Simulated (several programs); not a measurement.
CaZn2P2 (P-3m1) from semi-empirical methods to plane-wave DFT

A 5-atom cell of CaZn2P2 started from a crystallographic database, relaxed with r2SCAN in the unnamed code, was computed with several methods. Space group P-3m1 (No. 164), trigonal; a = 4.014 Å, c = 6.811 Å in the conventional setting, 19.01 Å³ an atom. Ca has 6 P at 2.93 Å; Zn has 4 P at 2.42–2.52 Å; P has 4 Zn at 2.42–2.52 Å and 3 Ca at 2.93 Å. The values are computed, spin-unpolarised, and not measurements.

```cif
data_structure
_symmetry_space_group_name_H-M 'P 1'
_symmetry_Int_Tables_number 1
_cell_length_a 4.0137
_cell_length_b 4.0137
_cell_length_c 6.8113
_cell_angle_alpha 90.000
_cell_angle_beta 90.000
_cell_angle_gamma 120.000
_cell_volume 95.03
loop_
_atom_site_label
_atom_site_type_symbol
_atom_site_fract_x
_atom_site_fract_y
_atom_site_fract_z
_atom_site_occupancy
Ca1 Ca 0.00000 0.00000 0.00000 1
Zn1 Zn 0.33333 0.66667 0.63314 1
Zn2 Zn 0.66667 0.33333 0.36686 1
P1 P 0.33333 0.66667 0.26342 1
P2 P 0.66667 0.33333 0.73658 1
```

Gaps and times are for a single point on this cell; volume and bulk modulus come from each method's own relaxation or energy curve at fixed shape, which is too stiff where a cell has free coordinates or axes. Times are rough, from shared hosts (AMD EPYC 7R13 Processor; Arm Neoverse V2; NVIDIA H100 80GB HBM3), and each method has its own mesh and cell size. A dagger marks a closed or tiny gap in a crystal that DFT finds insulating: a failure of the method or a wrong SCF state. A double dagger marks a value from a curve with shape and coordinates held. A star marks a curve whose lowest point is an end point. PM6 (MOPAC), PM7 (MOPAC), GFN1-xTB (tblite), GFN2-xTB (tblite) treat a cluster of cells at its zone centre, which samples few k points: where these miss a band edge, the gap comes out too large for that reason alone. Gaps from k meshes are read at a limited set of points (mesh, symmetry points, PBE's band edges), so each method's own least gap may be somewhat smaller. xTB and the PM methods were fitted mostly to molecules, and can miss a solid's gap by electronvolts. Minimal bases can be far off for gaps. Times of the plane-wave rungs are withheld (a dash), since they come from other jobs, hosts and meshes; the meshes of hybrids and Hartree-Fock don't converge their gaps to the digits shown. GLLB-SC's gap includes the derivative discontinuity. d marks a direct gap, i an indirect one (no mark: not told apart), a dash a value that wasn't computed or didn't pass its checks.

```csv
method,kind,gap (eV),own volume (Å³/atom),bulk modulus (GPa),atoms computed,processor time
PBEsol,semilocal,–,18.49,–,5,–
"light PBE (260 eV, its own mesh)",light plane-wave,0.86 i,–,–,5,1.9 s
GFN1-xTB (tblite),tight binding,0.05†,–,–,cluster,–
LDA,semilocal,0.70 i,17.86,–,5,–
PM7 (MOPAC),semi-empirical,4.11,–,–,cluster,–
PM6 (MOPAC),semi-empirical,5.89,–,–,cluster,–
GFN2-xTB (tblite),tight binding,0.82,20.16‡,46‡,cluster,–
PBE,semilocal,0.84 i,19.35,71‡,5,–
PBE/SZV (CP2K),small basis,1.76 d,21.25*‡,–,5,–
PBE0,hybrid,2.17 i,–,–,5,–
r2SCANh,hybrid,1.60 i,–,–,5,–
r2SCAN,semilocal,1.12 i,19.01,78‡,5,–
PBE/DZVP (CP2K),small basis,0.84 i,19.64‡,70‡,5,–
HSE06,hybrid,1.52 i,–,–,5,–
GLLB-SC (GPAW),model potential,1.63,–,–,5,–
DDH-PBE0,hybrid,1.31 i,–,–,5,–
```

Against HSE06 (1.52 eV) and with closed or daggered gaps left aside, the nearest gap at the points sampled is that of r2SCANh (+0.08 eV) and the farthest that of PM6 (MOPAC) (+4.37 eV). HSE06 is only a yardstick of convenience, and nearness to it can be luck.

Volumes against r2SCAN's: PBEsol -2.7 %, LDA -6.0 %, PBE +1.8 %.
